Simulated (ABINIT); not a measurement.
Crystal: TiAu.

```
Au Ti
1.0
     2.98648    0.00000    0.00000
    -1.49324    2.58636    0.00000
     0.00000    0.00000    4.55402
Au Ti
1 1
Direct
  0.33333 0.66667 0.50000
  0.00000 0.00000 0.00000
```

Measurements of this composition are mostly on another form, of space group No. 51.

| Item | Value |
| --- | --- |
| Program | ABINIT 10.8.3 (patched build) |
| Task | relaxation of cell and atoms |
| Functional | PBE |
| Dispersion | D3 |
| Potentials or basis | JTH PAW PBE v2.0 |
| Cutoff | 544 eV |
| k mesh | 10 × 10 × 6 |
| Occupations | fermi-dirac, width 0.05 eV |
| Spin | no spin polarisation |

At the start: pressure -7.4 GPa; volume 17.59 Å³/atom.

Question: Where does the relaxation end?

Answer: Over 9 steps the energy falls by 34.7 meV/atom and the volume is 16.33 Å³/atom (-7.1 %); space group P-6m2 (No. 187, to 0.05 Å).

The path:
```
step  energy change (eV)  largest force (eV/Å)  pressure (GPa)  volume (Å³)
   1              0.0000                0.0000           -7.45        35.18
   2             -0.0312                0.0000           -5.04        34.38
   3             -0.0549                0.0000            0.85        32.81
   4             -0.0567                0.0000            0.19        32.94
   5             -0.0620                0.0000           -0.92        33.10
   6             -0.0676                0.0000           -1.24        33.00
   7             -0.0690                0.0000           -0.52        32.77
   8             -0.0693                0.0000           -0.17        32.71
   9             -0.0693                0.0000            0.01        32.66
```

Final structure:
```xyz
2
Lattice="2.8567 0.0000 0.0000 -1.4283 2.4739 0.0000 0.0000 0.0000 4.6220" Properties=species:S:1:pos:R:3 pbc="T T T"
Au    0.0000    1.6493    2.3110
Ti    0.0000    0.0000    0.0000
```

Caveat: pairwise dispersion overbinds metals, which lowers pressure and volume.

Timing: the PBE+D3 cell relaxation behind this (2 atoms in its input) needed 8.1 min on one thread of Arm Neoverse V1. Launch command: `abinit run.abi > log 2>&1`. The host was shared with other jobs, which can slow a run.
